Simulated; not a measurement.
A run of the program is set up as follows.

The input input.yaml:

```yaml
crystal:
  lattice:
    - [4.1681106533, 0.0, 0.0]
    - [-2.0840553266, 3.6096897115, 0.0]
    - [0.0, 0.0, 6.83999007]
  atoms:
    - { symbol: In, position: [0.3333333333, 0.6666666667, 0.00019625] }
    - { symbol: In, position: [0.6666666667, 0.3333333333, 0.50019625] }
    - { symbol: P, position: [0.3333333333, 0.6666666667, 0.37480475] }
    - { symbol: P, position: [0.6666666667, 0.3333333333, 0.87480475] }
hamiltonian:
  xc: pbe
  pseudopotentials: { kind: paw }
kpoints:
  mp_grid: { grid: [13, 13, 7] }
scf:
  occupations: { method: fermi_dirac, width: 0.05 }
output:
  forces: true
  stress: true
  eigenvalues: true
```

Potentials or basis: built-in PAW.

Launch:

```bash
$ dft run input.yaml --threads 2 --pin off --max-ram 5120MiB --backend cpu --events-out ev --progress --plain --runs-dir out
```

(1) What does it give for the pressure?

(2) What does it give for the band gap on the k mesh?

Answers

(1) 1.8 GPa.

(2) 0.66 eV, direct.

Caveat: odd divisions of the mesh miss points on the zone boundary, where band edges often lie, so the gap on the mesh can be too wide; spin-orbit coupling is left out, which moves the levels of the heavy elements.

Run time: the PBE single point behind this (4 atoms in its input) needed 8.7 s of wall time on 2 threads of Arm Neoverse V1, with a peak memory of 0.42 GiB. The host was shared, and the program was a development build.
